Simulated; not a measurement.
## Ni: no result

We look at Ni: an experimental structure (space group Fm-3m), with 1 atom per cell. Source: COD entry 2102296; the sample's temperature and pressure aren't taken into account, and it need not be the stable phase.

The calculation used DFT, PBE, PAW, plane waves, scalar-relativistic in a development build ahead of 0.2.0.

```yaml
crystal:
  lattice:
    - [0.0, 1.77165, 1.77165]
    - [1.77165, 0.0, 1.77165]
    - [1.77165, 1.77165, 0.0]
  atoms:
    - { symbol: Ni, position: [0.0, 0.0, 0.0] }
hamiltonian:
  xc: pbe
  pseudopotentials: { kind: paw }
basis:
  ecutwfc: 420
kpoints:
  mp_grid: { grid: [14, 14, 14] }
scf:
  occupations: { method: fermi_dirac, width: 0.05 }
  lower_state_search: "off"
  algorithm: density_mixing
  max_iter: 100
  mixing: { algorithm: anderson, ndim: 1, beta: 0.9, preconditioner: none }
output:
  forces: true
  stress: true
```

The starting density is a sum of atomic densities corrected by a trained network, so it is already close to self-consistency.

Spin is off, though the compound may be magnetic.

Launched as:
```sh
dft run input.yaml --threads 2 --pin off --max-ram 5120MiB --backend cpu --events-out ev --progress --plain --runs-dir out
```

Wall time and machine: 22 s on 2 threads of Arm Neoverse V1, on a shared host, peak memory 0.24 GiB.

```
SCF iter   1: F=—  HF=-5839.671437 eV  |F-HF|=—  |Δ(HF+E_count)|=         —  Δρ=3.83e-3  dr2=4.30e-4  ethr=1.77e-3  ⟨swp⟩=5.7  Hψ=7361  notcnv=0
SCF iter   2: F=—  HF=-5839.671834 eV  |F-HF|=—  |Δ(HF+E_count)|=   3.96e-4  Δρ=6.39e-3  dr2=2.48e-3  ethr=2.39e-6  ⟨swp⟩=2.0  Hψ=3447  notcnv=0
SCF iter   3: F=—  HF=-5839.677275 eV  |F-HF|=—  |Δ(HF+E_count)|=   5.44e-3  Δρ=2.17e-2  dr2=2.85e-2  ethr=2.39e-6  ⟨swp⟩=2.7  Hψ=2993  notcnv=0
SCF iter   4: F=—  HF=-5839.741005 eV  |F-HF|=—  |Δ(HF+E_count)|=   6.37e-2  Δρ=7.50e-2  dr2=3.39e-1  ethr=2.39e-6  ⟨swp⟩=3.8  Hψ=4447  notcnv=0
SCF iter   5: F=—  HF=-5840.485290 eV  |F-HF|=—  |Δ(HF+E_count)|=   7.44e-1  Δρ=2.53e-1  dr2=3.86e0  ethr=2.39e-6  ⟨swp⟩=4.8  Hψ=6074  notcnv=0
SCF iter   6: F=—  HF=-5848.891344 eV  |F-HF|=—  |Δ(HF+E_count)|=    8.41e0  Δρ=8.32e-1  dr2=4.11e1  ethr=2.39e-6  ⟨swp⟩=4.1  Hψ=6169  notcnv=0
SCF iter   7: F=—  HF=-5925.799699 eV  |F-HF|=—  |Δ(HF+E_count)|=    7.69e1  Δρ=2.36e0  dr2=3.40e2  ethr=2.39e-6  ⟨swp⟩=8.1  Hψ=9866  notcnv=0  defer=1
[... 86 iterations left out ...]
SCF iter  94: F=—  HF=-6796.084768 eV  |F-HF|=—  |Δ(HF+E_count)|=    3.05e2  Δρ=4.67e0  dr2=1.20e3  ethr=2.39e-6  ⟨swp⟩=10.2  Hψ=12687  notcnv=0  defer=2
SCF iter  95: F=—  HF=-6491.538283 eV  |F-HF|=—  |Δ(HF+E_count)|=    3.05e2  Δρ=4.67e0  dr2=1.20e3  ethr=2.39e-6  ⟨swp⟩=15.4  Hψ=19724  notcnv=0  defer=24
SCF iter  96: F=—  HF=-6796.083622 eV  |F-HF|=—  |Δ(HF+E_count)|=    3.05e2  Δρ=4.67e0  dr2=1.20e3  ethr=2.39e-6  ⟨swp⟩=10.0  Hψ=12735  notcnv=0  defer=2
SCF iter  97: F=—  HF=-6491.538016 eV  |F-HF|=—  |Δ(HF+E_count)|=    3.05e2  Δρ=4.67e0  dr2=1.20e3  ethr=2.39e-6  ⟨swp⟩=15.5  Hψ=19538  notcnv=0  defer=23
SCF iter  98: F=—  HF=-6796.083132 eV  |F-HF|=—  |Δ(HF+E_count)|=    3.05e2  Δρ=4.67e0  dr2=1.20e3  ethr=2.39e-6  ⟨swp⟩=1.3  Hψ=14446  notcnv=0
SCF iter  99: F=—  HF=-6491.538152 eV  |F-HF|=—  |Δ(HF+E_count)|=    3.05e2  Δρ=4.67e0  dr2=1.20e3  ethr=2.39e-6  ⟨swp⟩=3.5  Hψ=22548  notcnv=0
SCF iter 100: F=—  HF=-6796.085794 eV  |F-HF|=—  |Δ(HF+E_count)|=    3.05e2  Δρ=4.67e0  dr2=1.20e3  ethr=2.39e-6  ⟨swp⟩=1.2  Hψ=14508  notcnv=0
did not converge after 100 iterations: dr2 = 1.20e3 (threshold 1.00e-7), under the density mixer `anderson` [...]
```

What is going wrong, and which changes make it converge?

The run falls into a cycle of 2 steps and the residual stays around 1e+03 eV: the energy estimate swings by 300 eV, as each step overshoots and the next one undoes it. The setting at fault is “linear mixing, β 0.9, no preconditioner”: with the default settings (MSR1 mixing, preconditioner none) the same cell converges in 6 iterations, with no gap on the k-mesh. The step is too long for the response of this metal; Kerker's filter doesn't cure it, so long-wavelength sloshing isn't the whole cause. Changes that cure it: a switch to direct minimisation allowed after 20 iterations, with a limit of 100 (28 iterations); β lowered to 0.225 (16 iterations); mixing history raised to 8 (6 iterations). No help: Kerker preconditioner added (cycles, last residual 4e+02 eV).
